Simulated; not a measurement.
**Na2Al2B2O7: gradients before and after relaxing the atoms**

Start: a measured structure from the Crystallography Open Database (COD), atoms as given.

```cif
data_Na2Al2B2O7
_symmetry_space_group_name_H-M 'P-31c'
_symmetry_Int_Tables_number 163
_cell_length_a 4.8113
_cell_length_b 4.8113
_cell_length_c 15.2781
_cell_angle_alpha 90.000
_cell_angle_beta 90.000
_cell_angle_gamma 120.000
loop_
_atom_site_label
_atom_site_type_symbol
_atom_site_symmetry_multiplicity
_atom_site_Wyckoff_symbol
_atom_site_fract_x
_atom_site_fract_y
_atom_site_fract_z
Na1 Na 2 b 0.0000 0.0000 0.0000
Na3 Na 2 a 0.0000 0.0000 0.2500
Al Al 4 f 0.3333 0.6667 0.6374
B B 4 f 0.3333 0.6667 0.0978
O13 O 12 i 0.9704 0.6087 0.8916
O25 O 2 d 0.6667 0.3333 0.2500
```

One atom of each set is listed.

Computed with an electronic-structure code: DFT, PBE, plane waves and PAW, scalar-relativistic, 420 eV cutoff, Γ-centred 5×5×2 k-points, Fermi–Dirac smearing 0.02 eV.

The largest force at the start is 3.4 eV/Å. Relaxing the ions at fixed cell moves them by 0.110 Å at most (atom 23, O) and 0.080 Å rms. End positions:

Na1 (0.0000, 0.0000, 0.0000)
Na3 (0.0000, 0.0000, 0.2500)
Al (0.3333, 0.6667, 0.6372)
B (0.3333, 0.6667, 0.1024)
O13 (0.9598, 0.6121, 0.8976)
O25 (0.6667, 0.3333, 0.2500)

```
site  moved (Å)                         first shell before                          first shell after  V_zz before (10²¹ V/m²)  η before
 Na1      0.000                              6 O at 2.46 Å                              6 O at 2.37 Å                    -1.12      0.00
 Na3      0.000                         9 O at 2.78–2.82 Å                         9 O at 2.78–2.87 Å                    0.033      0.00
  Al      0.003                         4 O at 1.68–1.72 Å                         4 O at 1.72–1.76 Å                     0.82      0.00
   B      0.070                              3 O at 1.41 Å                              3 O at 1.38 Å                     2.37      0.00
 O13      0.110  1 B at 1.41 Å, 1 Al at 1.68 Å, angle 134°  1 B at 1.38 Å, 1 Al at 1.76 Å, angle 128°                     7.31      0.67
 O25      0.000                 2 Al at 1.72 Å, angle 180°                 2 Al at 1.72 Å, angle 180°                     2.79      0.00
```

**Question.** How do the gradients change?

**Answer.** 

```
site  V_zz after  η after  change of V_zz
 Na1       -1.08     0.00           +0.04
 Na3       -0.15     0.00           -0.19
  Al       -0.38     0.00           -1.20
   B        2.52     0.00           +0.15
 O13        6.57     0.70           -0.74
 O25        3.27     0.00           +0.48
```

The largest change of V_zz is on Al, from 0.82 to -0.38. The whole tensor moves most on O13, by 2.18 along its most changed direction. In per cent, |V_zz| changes by -4 on Na, +6 on B, -10 to +17 on O (all sites that start above 0.5, bar those whose gradient vanishes or changes sign or whose main axis turns by over 40°). V_zz changes sign on Al (same axis), Na3 (same axis). Forces this large mark an entry whose positions are poorly determined or wrongly transcribed.

The database entry as given showed forces above 3 eV/Å or a pressure above 30 GPa, though relaxing it moves no atom far.

Timing: of two timed runs behind this (inputs of 26 atoms), the shorter took 27 s of wall time and the longer 1.7 min, on one thread of Arm Neoverse V2. Launch command: `dft run input.yaml --threads 1 --pin off --max-ram 2560MiB --backend cpu --events-out ev --progress --plain --runs-dir out`. The hosts were shared with other jobs. The program was a development build.
